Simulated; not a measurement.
Input and command of a calculation (plane waves; scalar-relativistic PAW potentials unless the input names others):

```yaml
crystal:
  lattice:
    - [2.7558810486, 2.7558810486, 0.0]
    - [-2.7558810486, 2.7558810486, 0.0]
    - [0.2338442613, 0.2338442613, 5.5117620973]
  atoms:
    - { symbol: Ca, position: [0.0, 0.0, 0.0] }
    - { symbol: Ca, position: [0.5, 0.5, 0.5] }
    - { symbol: F, position: [0.502919368, 0.0, 0.7496850031] }
    - { symbol: F, position: [-0.002919368, 0.5, 0.7503149969] }
    - { symbol: F, position: [0.002919368, 0.5, 0.2496850031] }
    - { symbol: F, position: [0.497080632, 0.0, 0.2503149969] }
basis:
  ecutwfc: 420
kpoints:
  mp_grid: { grid: [6, 6, 4] }
hamiltonian:
  xc: pbe
scf:
  max_iter: 75
output:
  forces: true
  eigenvalues: true
  stress: true
relax:
  adjacent_minimum: "off"
  f_tol: 0.008
  max_steps: 40
```

```bash
dft run input.yaml --threads 1 --pin off --max-ram 2560MiB --backend cpu --events-out ev --progress --plain --runs-dir out
```

Q: What is wrong with this input?

A: The program refuses it, because of no occupation method (scf.occupations: {"method": "gaussian", "width": 0.02} → not typed). With the sound run's settings it is accepted.

Abridged log:
```
Error: YAML parse error: `scf.occupations.method` is required: fixed only where the cell keeps a band gap throughout the run, explicit beside scf.occupations.values (under evaluate: without them), else a smearing such as fermi_dirac (scf.occupations.width is optional; its entry in the input reference gives the default)
```